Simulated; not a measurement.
# SnPt (P6_3/mmc): notebook

One crystal, SnPt, is run at these levels: PBEsol; tasks: band structure, phonons, elastic constants.

All numbers are computed with an electronic-structure code; they aren't measurements. Logs are shortened: lines on timing, memory, paths and dates and some standing lists are left out, and cuts for length are marked.

### Step 1. Starting point

The structure is hexagonal, space group P6_3/mmc (No. 194). The conventional cell has a = 4.101 Å, b = 4.101 Å, c = 5.441 Å, α = 90.00°, β = 90.00°, γ = 120.00°. Pt (site symmetry -3m) has 2 Pt at 2.72 Å and 6 Sn at 2.73 Å as nearest neighbours. Around Sn (site symmetry -6m2) lie 6 Pt at 2.73 Å.

### Step 2. Band structure, PBEsol, spin-orbit coupling, no magnetisation

The input, input.yaml:

```yaml
crystal:
  lattice:
    - [4.1014, 0.0, 0.0]
    - [-2.0507, 3.5519165911, 0.0]
    - [0.0, 0.0, 5.4405]
  atoms:
    - { symbol: Pt, position: [0.0, 0.0, 0.5] }
    - { symbol: Pt, position: [0.0, 0.0, 0.0] }
    - { symbol: Sn, position: [0.6666666667, 0.3333333333, 0.75] }
    - { symbol: Sn, position: [0.3333333333, 0.6666666667, 0.25] }
hamiltonian:
  xc: pbesol
  pseudopotentials: { kind: paw_fr }
magnetization:
  noncollinear: true
  spin_orbit: true
kpoints:
  mp_grid: { grid: [8, 8, 5] }
  band_path:
    path:
      - [[0.0, 0.0, 0.0], [0.5, 0.0, 0.0], [0.3333333333, 0.3333333333, 0.0], [0.0, 0.0, 0.0], [0.0, 0.0, 0.5], [0.5, 0.0, 0.5], [0.3333333333, 0.3333333333, 0.5], [0.0, 0.0, 0.5]]
      - [[0.5, 0.0, 0.5], [0.5, 0.0, 0.0]]
      - [[0.3333333333, 0.3333333333, 0.0], [0.3333333333, 0.3333333333, 0.5]]
    npoints: 14
scf:
  occupations: { method: fermi_dirac, width: 0.05 }
  n_extra_bands: 10
output:
  forces: true
  stress: true
  eigenvalues: true
  fatbands: false
```

Potentials or basis: built-in PAW.

The run is started by

```console
> dft run input.yaml --threads 2 --pin off --max-ram 5632MiB --backend cpu --events-out ev --progress --plain --runs-dir out
```

The log of the run:

```text
Warning: RAYON_NUM_THREADS=2 ignored (pool sized by the plan → 2); use --threads N
scf.n_extra_bands = 10 over 64 filled bands (N_el = 64.0): the run solves 74 bands
Engine: dft, aarch64-unknown-linux-gnu
Pseudopotentials: kind: paw_fr
Pseudopotential: Pt, paw_fr, valence charge 18, recommended cutoff 420 eV (normal), Pt.paw#standard-fr
Pseudopotential: Sn, paw_fr, valence charge 14, recommended cutoff 420 eV (normal), Sn.paw#standard-fr
Functional definition: PBEsol
  exchange = pbesol_x
  correlation = pbesol_c
non-collinear run that drives no moment, with spin-orbit: no starting moment large enough to seed its density (crystal.atoms[].spin), no starting occupations that ask for one, no magnetisation constraint and no magnetic field, so the semilocal B_xc is pinned to zero
Crystal: 4 atoms, lattice volume = 79.256 Å³
Basis set: ecut = 420 eV, 1555 PW (Γ), exchange–correlation on 60×60×80 points (8 copies of the dense FFT grid, shifted against one another)
Bands: 74, of which v1, the nominal top of the filled ones, is band 64 counted from 1 (63 counted from 0)
Symmetry: 24 space group operations + 24 with time reversal
Magnetic group: BNS 194.264 (UNI 1494), of the structure as read, at distance tolerance 4.3e-5 Å
k-points: 30 of 320
Projection manifold: j_resolved (fully-relativistic pseudo-atomic orbitals)
Non-local potential: Pt, projectors of the file, l = 0: 3, l = 1: 4, l = 2: 4, l = 3: 2
Non-local potential: Sn, projectors of the file, l = 0: 2, l = 1: 4, l = 2: 4, l = 3: 4
[... 27 lines left out ...]
  site 1: m = (+0.0000, +0.0000, +0.0000) μB, |m| = 0.0000 μB  (R = 1.12 Å)
  site 2: m = (+0.0000, +0.0000, +0.0000) μB, |m| = 0.0000 μB  (R = 1.13 Å)
  site 3: m = (+0.0000, +0.0000, +0.0000) μB, |m| = 0.0000 μB  (R = 1.13 Å)
Free energy (F): -36741.534060 eV
Harris-Foulkes:  -36741.534060 eV  (|F-HF|=1.81e-8)
Internal energy: -36741.525858 eV  (E = F + TS)
E sigma→0 (E₀):  -36741.529959 eV
Entropy (-TS):   -0.008202 eV (-2.050 meV/atom)
Fermi energy:    16.375745 eV
--- Per-component energies (eV) ---
  E_band       = -547.539288
  E_kinetic    = 1657.816196
  E_local      = -5434.675673  (includes V_loc(G=0)·N_el)
  E_nonlocal   = 322.403116
  E_hartree    = 2501.300323
  E_xc         = -1281.455383
  E_vxc        = -801.888833  (∫ρ·V_xc dr)
  E_paw        = -26825.886691  (= ΣΔE_a)
  E_vpaw       = -1293.772833  (= ΣTr[D̂ρ^β])
  E_aug_tail   = 0.000339  (compensation charges beyond the density's cutoff)
  E_ewald      = -7682.188864
  E_core_change = 1.160780  (= ΣΔE_core)
  E_smearing   = -0.008202  (= −TS)
  E_closure    = 0.000000  (closes the sum)
  Σ components = -36741.534060   (vs F -36741.534060, Δ=0.00e0)
--- Forces (eV/Å), atoms counted from 1 ---
  atom   1  Pt     0.00000000    -0.00000000     0.00000000
  atom   2  Pt     0.00000000     0.00000000     0.00000000
  atom   3  Sn     0.00000000     0.00000000    -0.00000000
  atom   4  Sn     0.00000000    -0.00000000     0.00000000
  max |Σ_I F_I| component: 2.63e-30 eV/Å
--- Stress (GPa, compression-positive) ---
        1.623057      -0.000000       0.000000
        0.000000       1.623057       0.000000
        0.000000       0.000000       0.325667
  P = ⅓ Tr σ = 1.1906 GPa (11.906 kbar)
--- Band table (eV; the first three rows and the last of 30) ---
  k-point 0: bands = ["-82.2535", "-82.2535", "-82.2383", "-82.2383", "-47.6456", "-47.6456", "-47.6010", "-47.6010", "-32.7892", "-32.7892", "-32.5928", "-32.5928", "-32.5517", "-32.5517", "-32.5324", "-32.5324", "-5.7308", "-5.7308", "-5.7197", "-5.7197", "-5.6840", "-5.6840", "-5.6801", "-5.6801", "-4.7216", "-4.7216", "-4.6800", "-4.6800", "-4.6791", "-4.6791", "-4.6615", "-4.6615", "-4.6540", "-4.6540", "-4.6291", "-4.6291", "4.8547", "4.8547", "9.8316", "9.8316", "10.0369", "10.0369", "10.4285", "10.4285", "10.7349", "10.7349", "10.8128", "10.8128", "11.7956", "11.7956", "12.2188", "12.2188", "12.7752", "12.7752", "13.5138", "13.5138", "14.1387", "14.1387", "14.6898", "14.6898", "17.4676", "17.4676", "17.5983", "17.5983", "18.5600", "18.5600", "20.0424", "20.0424", "21.1753", "21.1753", "21.5865", "21.5865", "21.7681", "21.7681"]
  k-point 1: bands = ["-82.2520", "-82.2520", "-82.2398", "-82.2398", "-47.6413", "-47.6413", "-47.6052", "-47.6052", "-32.7652", "-32.7652", "-32.5889", "-32.5889", "-32.5574", "-32.5574", "-32.5556", "-32.5556", "-5.7258", "-5.7258", "-5.7163", "-5.7163", "-5.6874", "-5.6874", "-5.6847", "-5.6847", "-4.7129", "-4.7129", "-4.6817", "-4.6817", "-4.6808", "-4.6808", "-4.6589", "-4.6589", "-4.6531", "-4.6531", "-4.6381", "-4.6381", "5.0906", "5.0906", "8.2864", "8.2864", "10.7029", "10.7029", "10.8806", "10.8806", "10.9405", "10.9405", "11.5520", "11.5520", "11.8376", "11.8376", "12.3883", "12.3883", "12.7087", "12.7087", "13.1825", "13.1825", "13.8015", "13.8015", "14.2503", "14.2503", "16.9786", "16.9786", "18.0774", "18.0774", "19.1152", "19.1152", "20.0384", "20.0384", "20.6372", "20.6372", "21.4831", "21.4831", "21.5095", "21.5095"]
  k-point 2: bands = ["-82.2482", "-82.2482", "-82.2436", "-82.2436", "-47.6300", "-47.6300", "-47.6163", "-47.6163", "-32.7019", "-32.7019", "-32.6226", "-32.6226", "-32.5786", "-32.5786", "-32.5659", "-32.5659", "-5.7128", "-5.7128", "-5.7074", "-5.7074", "-5.6971", "-5.6971", "-5.6964", "-5.6964", "-4.6900", "-4.6900", "-4.6838", "-4.6838", "-4.6834", "-4.6834", "-4.6615", "-4.6615", "-4.6547", "-4.6547", "-4.6525", "-4.6525", "5.7777", "5.7777", "6.8654", "6.8654", "11.2640", "11.2640", "11.3719", "11.3719", "11.4116", "11.4116", "11.6964", "11.6964", "12.1699", "12.1699", "12.4291", "12.4291", "12.8474", "12.8474", "12.8658", "12.8658", "13.2892", "13.2892", "13.4546", "13.4546", "16.7947", "16.7947", "18.1218", "18.1218", "19.4663", "19.4663", "20.1930", "20.1930", "20.6692", "20.6692", "21.0698", "21.0698", "21.8278", "21.8278"]
  k-point 29: bands = ["-82.2482", "-82.2482", "-82.2435", "-82.2435", "-47.6303", "-47.6303", "-47.6166", "-47.6166", "-32.7024", "-32.7024", "-32.6233", "-32.6233", "-32.5815", "-32.5815", "-32.5686", "-32.5686", "-5.7080", "-5.7080", "-5.7018", "-5.7018", "-5.6936", "-5.6936", "-5.6877", "-5.6877", "-4.6952", "-4.6952", "-4.6790", "-4.6790", "-4.6616", "-4.6616", "-4.6531", "-4.6531", "-4.6477", "-4.6477", "-4.6382", "-4.6382", "8.0711", "8.0711", "8.1767", "8.1767", "10.2989", "10.2989", "10.8391", "10.8391", "11.0867", "11.0867", "11.7283", "11.7283", "12.0589", "12.0589", "12.2907", "12.2907", "12.6102", "12.6102", "12.7630", "12.7630", "13.1855", "13.1855", "13.5490", "13.5490", "14.5609", "14.5609", "14.9212", "14.9212", "15.4089", "15.4089", "16.1258", "16.1258", "21.5123", "21.5123", "21.8853", "21.8853", "23.2236", "23.2236"]
```

bands.tsv:

```text
[... 88 lines left out ...]
```

It took 70 s on 2 threads of Arm Neoverse V2, shared host; peak memory 0.97 GiB.

Results:

* Free energy: -36741.5341 eV
* Pressure: 1.2 GPa
* Band gap on the k mesh: none (metal or under the smearing width)

Stress tensor (GPa, compression positive):
```
1.62 0.00 0.00
0.00 1.62 0.00
0.00 0.00 0.33
```

Levels at the corners of the path, in eV from the Fermi level:
```tsv
point	band 61	band 62	band 63	band 64	band 65	band 66	band 67	band 68
Γ	1.09	1.09	1.22	1.22	2.18	2.18	3.67	3.67
M	-1.96	-1.96	-1.72	-1.72	-1.51	-1.51	1.07	1.07
K	-1.68	-1.68	-1.18	-1.18	0.53	0.53	0.54	0.54
Γ	1.09	1.09	1.22	1.22	2.18	2.18	3.67	3.67
A	0.97	0.97	0.97	0.97	3.71	3.71	3.71	3.71
L	-2.40	-2.40	-2.40	-2.40	1.60	1.60	1.60	1.60
H	-1.42	-1.42	-1.31	-1.31	-1.11	-1.11	-1.03	-1.03
A	0.97	0.97	0.97	0.97	3.71	3.71	3.71	3.71
L	-2.40	-2.40	-2.40	-2.40	1.60	1.60	1.60	1.60
M	-1.96	-1.96	-1.72	-1.72	-1.51	-1.51	1.07	1.07
K	-1.68	-1.68	-1.18	-1.18	0.53	0.53	0.54	0.54
H	-1.42	-1.42	-1.31	-1.31	-1.11	-1.11	-1.03	-1.03
```

Caveat: the PAW data sets come from PBE, with cores solved anew for the run's functional, which leaves a small shift of forces and pressure.

(Continued in part 2 of 2.)
